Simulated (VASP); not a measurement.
A run of VASP 6.6.1 is set up as follows.

The input INCAR:

```
SYSTEM = InAs
PREC = Accurate
ENCUT = 520
EDIFF = 1E-7
ISMEAR = 0
SIGMA = 0.1
LREAL = .FALSE.
LASPH = .TRUE.
NELM = 100
ALGO = Fast
ISIF = 2
LWAVE = .FALSE.
LCHARG = .FALSE.
GGA = PS
NBANDS = 16
```

KPOINTS

```
Automatic mesh
0
G
  12 12 12
  0 0 0
```

POSCAR

```
InAs
1.0
   -0.0212284800      2.9927318400      2.9414145600
    2.9300140800      0.0020865600      2.9180995200
    2.9399328000      2.9793355200     -0.0078321600
In As
1 1
Direct
   -0.0034391534     -0.0020833333      0.0085482804
    0.7534391534      0.7520833333      0.7414517196
```

Potentials or basis: VASP PAW PBE potentials, release 64 (In_d, As).

The run is started by

```bash
$ cat potpaw_PBE.64/In_d/POTCAR potpaw_PBE.64/As/POTCAR > POTCAR
$ mpirun -np 1 vasp_std > vasp.out
```

Question: Estimate the pressure.

Answer: 6.4 GPa.

Question: What does it give for the band gap on the k mesh?

Answer: None (metal or under the smearing width).

Forces in eV/Å, atoms in the order of the input:
```
In  -0.431 -0.212  0.365
As   0.431  0.212 -0.365
```

Caveat: the PAW data sets were made with another functional, which shifts forces and pressure a little.

The PBEsol single point behind this (2 atoms in its input) took 4.9 min on one MPI rank of Intel Xeon 6975P-C (Granite Rapids). The host was shared with other jobs.
